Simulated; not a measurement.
ZrO2:

```
Zr O
1.0
     5.26000    0.00000    0.00000
     0.00000    5.06800    0.00000
     0.00000    0.00000    5.07700
Zr O
4 8
Direct
  0.53000 0.73300 0.25000
  0.47000 0.26700 0.75000
  0.03000 0.26700 0.25000
  0.97000 0.73300 0.75000
  0.72900 0.46300 0.50000
  0.27100 0.53700 0.00000
  0.22900 0.53700 0.50000
  0.77100 0.46300 0.00000
  0.86100 0.93200 0.39400
  0.13900 0.06800 0.89400
  0.36100 0.06800 0.39400
  0.63900 0.93200 0.89400
```

Measurements of this composition are mostly on another form, of space group No. 14.

```yaml
Program: an electronic-structure code
Task: relaxation of cell and atoms
Functional: PBE
Potentials_or_basis: built-in PAW
Cutoff: "420 eV (not typed: the program's choice for these potentials)"
k_mesh: 5 × 5 × 5
Occupations: fermi-dirac, width 0.05 eV
Spin: no spin polarisation
```

At the start: volume 11.28 Å³/atom.

How do energy, volume and symmetry change on relaxing?

It ends after 9 steps and the volume is 11.60 Å³/atom (+2.8 %); space group Pca2_1 (No. 29, to 0.05 Å).

The path:
```
step  energy change (eV)  largest force (eV/Å)  volume (Å³)
   1              0.0000                0.2359       135.34
   2             -0.0553                0.0956       139.59
   3             -0.0635                0.0927       138.97
   4             -0.0630                0.0831       139.13
   5             -0.0671                0.0343       138.79
   6             -0.0667                0.0112       139.00
   7             -0.0851                0.0107       139.00
   8             -0.0845                0.0070       139.18
   9             -0.0852                0.0070       139.18
```

Final structure:
```
Zr O
1.0
     5.32371    0.00000    0.00000
     0.00000    5.09803    0.00000
     0.00000    0.00000    5.12801
Zr O
4 8
Cartesian
  2.8248 3.7430 1.2825
  2.4989 1.3550 3.8465
  0.1629 1.3550 1.2825
  5.1608 3.7430 3.8465
  3.8650 2.3726 2.5564
  1.4587 2.7254 -0.0076
  1.2031 2.7254 2.5564
  4.1206 2.3726 -0.0076
  4.6020 4.7665 2.0276
  0.7217 0.3315 4.5916
  1.9401 0.3315 2.0276
  3.3836 4.7665 4.5916
```

Caveat: the plane-wave basis is chosen anew once the cell has moved, so the energies of steps on either side of that aren't comparable; the pressure holds a Pulay correction of +0.7 GPa for the finite cutoff.

A run of the PBE cell relaxation behind this (12 atoms in its input) needed 51 s of wall time on 4 threads of Arm Neoverse V2, with a peak memory of 0.57 GiB. Command: `dft run input.yaml --threads 4 --pin off --max-ram 11264MiB --backend cpu --events-out ev --progress --plain --runs-dir out`. The host was shared, and the program was a development build.
